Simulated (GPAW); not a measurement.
FeSi2 (Linzhiite):

```
Fe Si
1.0
     2.68400    0.00000    0.00000
     0.00000    2.68400    0.00000
     0.00000    0.00000    5.12800
Fe Si
1 2
Cartesian
  0.0000 0.0000 0.0000
  1.3420 1.3420 3.7434
  1.3420 1.3420 1.3846
```

- Program: GPAW 26.7.0
- Task: relaxation of cell and atoms
- Functional: PBEsol
- Potentials or basis: PAW data sets generated in the run's folder for this functional
- Cutoff: 600 eV
- Basis: pw
- k mesh: 7 × 7 × 4
- Occupations: fermi-dirac, width 0.05 eV
- Spin: collinear spin, ferromagnetic start
- Starting moments: [3.0, 0.0, 0.0] μB

At the start: pressure 0.9 GPa; volume 12.31 Å³/atom.

Problem. Where does the relaxation end?

Solution. Over 5 steps the energy falls by 2.0 meV/atom and the volume is 12.34 Å³/atom (+0.2 %); space group P4/mmm (No. 123, to 0.05 Å); moment 0.13 μB per cell.

The path:
```
step  energy change (eV)  largest force (eV/Å)  pressure (GPa)  volume (Å³)
   1              0.0000                0.3959            0.87        36.94
   2             -0.0039                0.2100            0.44        36.98
   3             -0.0056                0.0201           -0.02        37.02
   4             -0.0057                0.0186           -0.01        37.02
   5             -0.0060                0.0014            0.08        37.02
```

Final structure:
```xyz
3
Lattice="2.6914 0.0000 0.0000 0.0000 2.6914 0.0000 0.0000 0.0000 5.1108" Properties=species:S:1:pos:R:3 pbc="T T T"
Fe    0.0000    0.0000    0.0000
Si    1.3457    1.3457    3.7197
Si    1.3457    1.3457    1.3910
```

Caveat: each step starts from the last one's moments, so a moment once lost doesn't come back; the real-space grid changes only in steps as the cell moves.

The PBEsol cell relaxation behind this (3 atoms in its input) took 3.8 min (wall time) on one thread of Intel Xeon at 2.5 GHz (Skylake/Cascade Lake). The host was shared with other jobs, which can slow a run.
